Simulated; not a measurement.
K2Se (started from an entry of an open crystallographic database), relaxed with r2SCAN: it is cubic, Fm-3m (No. 225); conventional cell a = 7.681 Å, 37.76 Å³ an atom. Around K lie 4 Se at 3.33 Å; around Se lie 8 K at 3.33 Å. One-shot G0W0@r2SCAN on a 4×4×4 mesh (contour deformation, no spin-orbit coupling), from an r2SCAN gap of 2.544 eV over the mesh points (the G0W0 gap is indirect on the mesh); the number N of bands summed and the screening cutoff rise together. No spin polarisation and no zero-point or thermal motion.

```
  N  cutoff (eV)  1000/N  G0W0 gap (eV)
274          100   3.650          3.820
638          180   1.567          3.931
```

**Question.** Lay a straight line in 1000/N through these rows.

**Answer.** The slope is -0.0533 eV per unit of 1000/N and the intercept 4.015 eV.

**Question.** Predict the gap at N = 1222 (260 eV).

**Answer.** 4.015 + (-0.0533) × 0.818 = 3.971 eV; the run gives 3.964 eV, -0.007 eV from the line.

**Question.** With that run's result added, what limit do the last two rows suggest?

**Answer.** Their slope is (3.964 − 3.931)/(0.818 − 1.567) = -0.0441, which meets 1/N = 0 at 4.00 eV, against 4.015 eV from the first line. The slope flattens, so the first line overshoots; the k mesh isn't extrapolated.

The runs are scalar-relativistic, without spin-orbit coupling.

Cost: 3 timed runs behind this (inputs of 3 atoms) took 34 to 68 s of wall time each, on one NVIDIA H100 GPU, with 2 threads of AMD EPYC 7R13 (Zen 3). The hosts were shared, and the program was a development build.
